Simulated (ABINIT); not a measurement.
The system is SiC (Moissanite 3C).

```
Si C
1.0
     0.00000    2.17900    2.17900
     2.17900    0.00000    2.17900
     2.17900    2.17900    0.00000
Si C
1 1
Direct
  0.00000 0.00000 0.00000
  0.75000 0.75000 0.75000
```

Base run:

| Property | Result |
| --- | --- |
| Program | ABINIT 10.8.3 (patched build) |
| Functional | revPBE |
| Potentials or basis | JTH PAW PBE v2.0 |
| Cutoff | 626 eV |
| k mesh | 10 × 10 × 10 |
| Occupations | fermi-dirac, width 0.05 eV |
| Spin | no spin polarisation |

Its results: band gap on the k mesh 1.37 eV, indirect (least direct gap 4.58 eV); pressure 5.1 GPa.

Task: After a change of settings the same cell gave: band gap on the k mesh 1.67 eV, indirect (least direct gap 5.01 eV); pressure 1.2 GPa. Which change was it?
A. functional from revPBE to AM05
B. functional from revPBE to RPBE
C. functional from revPBE to PW91
D. functional from revPBE to SCAN

Result: D.

SCAN gives the wider gap, since meta-GGAs in the generalised Kohn-Sham scheme recover part of the derivative discontinuity.

Caveats: the PAW data sets were made with another functional, which shifts forces and pressure a little.

Timing: 11 timed runs behind this (inputs of 2 atoms) needed 8 to 36 s of wall time each (median 11 s), on one thread of Arm Neoverse V2. For example: revPBE single point, 9 s; RPBE single point, 9.2 s; AM05 single point, 12 s; SCAN single point, 29 s. The times give a sense of scale, and aren't a controlled comparison. The hosts were shared with other jobs, which can slow a run.
